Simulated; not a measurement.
What settings do to one calculation: chalcopyrite alloy of AgGaS2 and AgInS2 (2 of 4 Ga sites exchanged), 16 atoms with displaced atoms

unnamed code (PAW, plane waves), atoms fixed. The base input:

```yaml
crystal:
  lattice:
    - [5.718587, -0.000035, -0.000036]
    - [-0.000035, 5.718587, -0.000036]
    - [-0.000067, -0.000067, 10.861575]
  atoms:
    - { symbol: Ag, position: [0.006583, 0.996235, 0.003724] }
    - { symbol: Ag, position: [0.991804, 0.501054, 0.251538] }
    - { symbol: Ag, position: [0.496683, 0.007443, 0.753795] }
    - { symbol: Ag, position: [0.494472, 0.501549, 0.507724] }
    - { symbol: In, position: [0.991286, 0.000439, 0.505190] }
    - { symbol: In, position: [0.003937, 0.497091, 0.744891] }
    - { symbol: Ga, position: [0.489643, 0.995042, 0.247701] }
    - { symbol: Ga, position: [0.511677, 0.498715, 0.997086] }
    - { symbol: S, position: [0.271196, 0.257836, 0.124605] }
    - { symbol: S, position: [0.243915, 0.254655, 0.624177] }
    - { symbol: S, position: [0.739057, 0.748823, 0.135321] }
    - { symbol: S, position: [0.744498, 0.229018, 0.372370] }
    - { symbol: S, position: [0.250389, 0.770745, 0.378417] }
    - { symbol: S, position: [0.240366, 0.730276, 0.874274] }
    - { symbol: S, position: [0.769435, 0.750525, 0.628042] }
    - { symbol: S, position: [0.741637, 0.276790, 0.875151] }
kpoints:
  mp_grid: { grid: [2, 2, 2], shift: [0.5, 0.5, 0.5] }
hamiltonian:
  xc: pbesol
scf:
  occupations: { method: fermi_dirac, width: 0.01 }
output:
  forces: true
  eigenvalues: true
  stress: true
  populations: true
```

Command:

```sh
dft run in.yaml --threads 8 --pin off --max-ram 118750MiB --runs-dir r --events-out ev --progress --plain --backend cuda --devices 0,
```

It converged in 8 iterations and 1.7 s of wall time on one NVIDIA GB300 with 8 processor threads, on a host shared with other runs; peak host memory 1.8 GiB; largest force component 1.49 eV/Å, pressure 1.59 GPa. The cutoff was the default, 420 eV. The base isn't a converged reference: it has few k points, and its atoms are unrelaxed. Each run below changes the keys shown and caps the iterations.

```
run                                                                   changed         ending  iterations  free energy less the base (meV per atom)  rms change of forces (eV/Å)  change of pressure (GPa)  wall time (s, shared host)
  1                                                              max_iter 100      converged           8                                       0.0                        0.000                      0.00                     1.6 GPU
  2  initial_magnetization 2, max_iter 60, k points a 2×2×1 mesh centred on Γ      converged          14                                      20.9                        0.055                      0.12                     2.6 GPU
  3                                              max_iter 60, total_charge -1      converged          27                                other zero                        0.301                      1.69                     2.1 GPU
  4                              mixing beta 1.0, width 0.001 eV, max_iter 80      converged           8                                       0.0                        0.000                      0.00                     1.6 GPU
  5           occupations methfessel_paxton, dr2_threshold 1e-12, max_iter 14      converged          14                                       0.0                        0.000                      0.00                     1.8 GPU
  6                        accuracy low, ecutrho_ratio 3, xc hf, max_iter 100      converged          26                                other zero                        0.950                      8.56                      14 GPU
  7                                                                max_iter 2  not converged           –                                         –                            –                         –                           –
  8             dispersion rvv10, xc pbe0, mixing algorithm msr1, max_iter 60        refused           –                                         –                            –                         –                           –
```

«Other zero»: another functional, charge or dispersion term moves the zero of energy, so the difference says nothing of accuracy.

Runs with exact exchange count the iterations of all their loops.

Q: Which changes leave the result alone, and which of the same physical model moves the forces most?

A: The forces move by under 0.002 eV/Å in runs 1, 4, 5. Run 2 (initial_magnetization 2, max_iter 60, k points a 2×2×1 mesh centred on Γ) moves them most among the runs with the same functional, charge and dispersion term, by 0.055 eV/Å.

Q: Why did some runs give no result?

A: - run 7: did not converge after 2 iterations: dr2 = 1.56e-2 (threshold 1.00e-7), under the density mixer `msr1`, which `scf.mixing.algorithm: auto` chose by the deck's other keys (type `scf.mixing.algorithm: msr1` to keep it);
- run 8: inconsistent input (hamiltonian.dispersion, hamiltonian.xc): `dispersion: rvv10` has no transferable b for PBE exchange — Sabatini et al. (2013) fitted b=6.3 to rPW86, and the PBE refits of Peng & Perdew (2017) are task-dependent (b=6.6 S22 / b=10.0 layered). …
